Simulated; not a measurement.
The series MCl in the COD cell structure

All numbers are results of PBE, scalar-relativistic (spin polarisation where moments were expected) in a plane-wave PAW code at 420 eV, Gaussian smearing of 0.05 eV, not measurements.

Each member was relaxed to zero pressure in space group Fm-3m; constants are those of the conventional cell. Not every member need form in this structure.

```tsv
M	a (Å)	V (Å³/atom)	shortest unlike bond (Å)	gap (eV)	B0 (GPa)	E_f (eV/atom)
H	4.530	11.62	2.26	metal	54	0.73
Li	5.150	17.08	2.58	6.26	32	-1.85
Na	5.696	23.10	2.85	5.00	24	-1.85
K	?	?	?	?	?	?
```

Question: Estimate the row for M = K.

Answer: a (Å) 6.382, V (Å³/atom) 32.49, shortest unlike bond (Å) 3.19, gap (eV) 5.05, B0 (GPa) 16, E_f (eV/atom) -2.00.

The volume runs from 11.62 Å³/atom (H) to 32.49 Å³/atom (K). A gap of 0.1 eV or more opens for M = Li, Na, K; H is a metal.

Down the group Li–Na–K the volume grows by 90 % as the atoms gain shells; the longer bonds are softer (B0 from 32 GPa for Li to 16 GPa for K).

Gaps are (generalised) Kohn–Sham gaps. Semilocal functionals put them too low, often by a third to a half, so a small gap or a slight overlap here can be a sizeable gap in the solid. E_f is the formation energy from the elements run alike, at 0 K, without zero-point energy or any correction for the binding of gas molecules; it is good to about 0.01 eV/atom as a calculation.

All runs used the PAW datasets of the set soft_2.

Timing: 20 of the runs behind this (PBE single point; inputs of 2 atoms) took 0.25 to 3.6 s of wall time each (median 0.41 s), on 4 threads of various AMD EPYC and Arm Neoverse processors. Launch command: `dft run input.yaml --threads 4 --pin off --max-ram 7168MiB --backend cpu --events-out ev --progress --plain --runs-dir out`. The hosts were shared, and the program was a development build.
